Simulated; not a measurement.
# CaIn: what changed settings do

All trials start from this input:

```yaml
crystal:
  lattice:
    - [3.84336532, 0.0, 0.0]
    - [0.0, 3.84336532, 0.0]
    - [0.0, 0.0, 3.84336532]
  atoms:
    - { symbol: Ca, position: [0.0, 0.0, 0.0] }
    - { symbol: In, position: [0.5, 0.5, 0.5] }
basis:
  ecutwfc: 420
kpoints:
  mp_grid: { grid: [4, 4, 4] }
hamiltonian:
  xc: pbe
scf:
  occupations: { method: gaussian, width: 0.1 }
output:
  forces: true
  stress: true
  eigenvalues: true
```

Command:

```bash
dft run input.yaml --threads 1 --pin off --max-ram 1331MiB --backend cpu --events-out ev --progress --plain --runs-dir out
```

The run converges in 6 SCF iterations on 10 irreducible k-points: pressure 0.88 GPa, no gap.

These settings were drawn at random to show what each does; none of the numbers is a converged property of the crystal. Each trial's input is given as a difference from the reference's; energies are extrapolated to zero smearing where there is one, and pressure is positive in compression. Charged cells sit in a uniform background, and their pressures hang on that convention.

Trial 1:

```diff
 basis:
+  xc_grid: 1
 scf:
-  occupations: { method: gaussian, width: 0.1 }
+  occupations: { method: tetrahedron }
+  max_iter: 80
+  convergence: { dr2_threshold: "1e-5 eV" }
```

The run converges in 4 SCF iterations on 10 irreducible k-points: energy 33.3 meV per atom below the reference, pressure 0.62 GPa, no gap. It warns that the printed bands weren't solved further after the SCF; that the SCF threshold is loose for the forces; that the SCF threshold is loose for the stress; that forces and stress under tetrahedra may miss the energy's slope.

Trial 2:

```diff
 basis:
-  ecutwfc: 420
+  ecutwfc: 500
 hamiltonian:
-  xc: pbe
+  xc: r2scan
+  dispersion: d3bj
 scf:
-  occupations: { method: gaussian, width: 0.1 }
+  occupations: { method: methfessel_paxton, width: 0.18 }
```

The run converges in 6 SCF iterations on 10 irreducible k-points: pressure -0.61 GPa, no gap. It warns that the dispersion damping is borrowed from another functional.

Trial 3 (volume scaled):

```diff
 crystal:
   lattice:
-    - [3.84336532, 0.0, 0.0]
-    - [0.0, 3.84336532, 0.0]
-    - [0.0, 0.0, 3.84336532]
+    - [3.9913303511, 0.0, 0.0]
+    - [0.0, 3.9913303511, 0.0]
+    - [0.0, 0.0, 3.9913303511]
 kpoints:
-  mp_grid: { grid: [4, 4, 4] }
+  mp_grid: { grid: [2, 1, 5], shift: [0.5, 0.5, 0.5] }
 hamiltonian:
-  xc: pbe
+  xc: rpbe
+  dispersion: d3bjatm
 scf:
+  n_extra_bands: 12
```

The run converges in 7 SCF iterations on 3 irreducible k-points: pressure -14.38 GPa, no gap. It warns that the mesh lowers the symmetry.

Trial 4:

```diff
+total_charge: 26
 basis:
-  ecutwfc: 420
+  ecutwfc: 40
+  xc_grid: 1
 kpoints:
-  mp_grid: { grid: [4, 4, 4] }
+  mp_grid: { kspacing: 1.3 }
 hamiltonian:
+  dispersion: d4
 scf:
-  occupations: { method: gaussian, width: 0.1 }
+  occupations: { method: methfessel_paxton, width: 0.0015 }
+  mixing: { algorithm: anderson, beta: 0.091, preconditioner: none }
+  eigensolver: { mixed_precision: false }
+  max_iter: 63
+relax:
+  adjacent_minimum: "off"
+  f_tol: 0.01
+  max_steps: 10
+  cell: {}
```

The program refuses the input:

```text
Error: inconsistent input (total_charge): 26 leaves -3.000 electrons of the 23 valence electrons — a charged cell must keep at least one electron
```

Next try, with these keys changed back:

```diff
-total_charge: 26
```

It warns that the cutoff lies under the recommended one, 420 eV for these potentials; that the model core charge isn't resolved on the dense grid. The run stops unconverged after 144 SCF iterations:

```text
Error: variable-cell relaxation did not converge after 10 steps: max|allowed force component| = 1.01e-29 eV/Å (threshold 1.0e-2), largest principal stress residual = 3.69e3 GPa on the free part of the cell (threshold 5.0e-2). Raise `relax.max_steps` over both its present limit and 10 …
```

Next try, with these keys changed back:

```diff
-relax:
-  adjacent_minimum: "off"
-  f_tol: 0.01
-  max_steps: 10
-  cell: {}
```

The run converges in 19 SCF iterations on 4 irreducible k-points: pressure -772 GPa (unreliable at so low a cutoff), no gap. It warns that the cutoff lies under the recommended one, 420 eV for these potentials; that the model core charge isn't resolved on the dense grid.

Trial 5:

```diff
+magnetization:
+  spin_polarized: true
+  initial_magnetization: 2.0
```

The run converges in 17 SCF iterations on 10 irreducible k-points: the reference's energy to 0.01 meV per atom, pressure 0.88 GPa, no gap, cell moment 0.00 μB. It warns that the starting moments were lost.

Trial 6:

```diff
 crystal:
   atoms:
-    - { symbol: In, position: [0.5, 0.5, 0.5] }
+    - { symbol: In, position: [0.5, 0.5, 0.5], spin: 0.5 }
 basis:
+  xc_grid: 3
 scf:
-  occupations: { method: gaussian, width: 0.1 }
+  occupations: { method: tetrahedron }
+  lower_state_search: "off"
 output:
+  populations: true
+magnetization:
+  spin_polarized: true
```

The run converges in 13 SCF iterations on 10 irreducible k-points: energy 33.3 meV per atom below the reference, pressure 0.61 GPa, no gap, cell moment 0.00 μB. It warns that the printed bands weren't solved further after the SCF; that the starting moments were lost; that the state wasn't tested for a lower one; that forces and stress under tetrahedra may miss the energy's slope.

Timing: 8 of the runs behind this (inputs of 2 atoms; 1 unconverged or failed) lasted 0.96 to 12 s of wall time each (median 2.9 s), on one thread (processor not recorded). Among them: PBE+D4 single point, 0.96 s; RPBE+D3(BJ)+ATM single point, 1.7 s; PBE single point (4 runs), 1.4 to 4.4 s each; r2SCAN+D3(BJ) single point, 4.8 s. Each time covers all that its run computed. The program was a development build.
